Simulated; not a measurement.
# K$_{2}$Se: enthalpy against pressure

K$_{2}$Se, Fm-3m, a = 7.676 Å. The program: r2SCAN, PAW, 500 eV, Γ-centred 6×6×6 mesh on 3 atoms, Gaussian smearing 0.02 eV; no spin polarisation. Cell and atoms are relaxed at each pressure, and no other structure is tried, so the rows at high pressure may lie past a change of phase. y is the enthalpy over the state at zero pressure; there V0 = 37.690 Å³/atom. The pressures are the targets, met within 0.07 GPa.

| P (GPa) | y (eV/atom) |
| --- | --- |
| -2.0 | -0.5068 |
| 0.0 | 0.0000 |
| 2.0 | 0.4490 |
| 5.0 | 1.0622 |
| 10.0 | 1.9848 |
| 20.0 | ? |
| 40.0 | 6.3907 |

Q: Fit y = c1 P + c2 P² + c3 P³ to the other rows, say what c1 and c2 mean, and predict the missing value.

A: Least squares on the rows shown. y = 0.23606 P − 0.0044485 P² + 6.3531×10⁻⁵ P³. Since dH/dP = V, c1 is V0: 0.23606 eV/GPa × 160.2 = 37.817 Å³ against 37.690; c2 = −V0/(2B0) gives B0 = 27 GPa, where a Birch–Murnaghan fit to the volumes of the same runs (not shown) gives 17.7 GPa: a cubic over this range folds the higher terms into c2. Above P = −c2/(3 c3) = 23 GPa the cubic's slope, the volume, would rise with pressure, so the form fails there. At P = 20.0 the fit asked for gives 3.4500 eV/atom. The run gave 3.6115 eV/atom, so the fit is 0.1615 eV/atom too low, 2.3 % of the span of the series, against an rms of 0.0105 eV/atom on the fitted rows. With a term in P⁴ added, a fit to the same known rows predicts 3.8552 eV/atom, which misses by about as much or more on the other side: the known rows don't fix the higher terms.

Cost: 13 of the runs behind this (inputs of 3 atoms) needed 4.8 to 25 s of wall time each (median 11 s), on one thread of Intel Xeon Platinum 8488C (Sapphire Rapids), where recorded. Of these: r2SCAN cell relaxation, 10 s. Some hosts were shared, so the times are rough. The program was a development build.
